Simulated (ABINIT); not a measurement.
The system is MoW.

```
W Mo
1.0
     1.57928   -2.23430    0.00000
     1.57928    2.23430    0.00000
     0.00000    0.00000    4.48659
W Mo
1 1
Direct
  0.50000 0.50000 0.50000
  0.00000 0.00000 0.00000
```

The cell comes from a database or a generator and needn't be the stable form of this composition.

| Quantity | Value |
| --- | --- |
| Program | ABINIT 10.8.3 (patched build) |
| Task | single point |
| Functional | PBE |
| Potentials or basis | JTH PAW PBE v2.0 |
| Cutoff | 435 eV |
| k mesh | 10 × 10 × 6 |
| Occupations | fermi-dirac, width 0.05 eV |
| Spin | no spin polarisation |

On this cell: pressure 2.4 GPa; largest force under 0.003 eV/Å; band gap on the k mesh none (metal or under the smearing width).

The same run follows on a disturbed copy (atoms moved at random, drawn with an rms of 0.05 Å):

```
W Mo
1.0
     1.57928   -2.23430    0.00000
     1.57928    2.23430    0.00000
     0.00000    0.00000    4.48659
W Mo
1 1
Direct
  0.50761 0.51712 0.50637
  0.00711 0.00345 0.01141
```

Problem. What does the disturbed cell give?

Solution. The energy (extrapolated to zero smearing) moves by +4.0 meV/atom; pressure 2.6 GPa; largest force 0.402 eV/Å; band gap on the k mesh none (metal or under the smearing width).

Forces on the atoms (eV/Å):
```
W   -0.105 -0.194  0.336
Mo   0.105  0.194 -0.336
```

Stress tensor (GPa, compression positive):
```
 3.48  0.00 -0.04
 0.00  2.51 -0.09
-0.04 -0.09  1.72
```

Of two timed runs behind this (PBE single point; inputs of 2 atoms), the shorter took 24 s of wall time and the longer 59 s, on one thread of AMD EPYC 9R45 (Zen 5). Launch command: `abinit run.abi > log 2>&1`. The hosts were shared with other jobs.
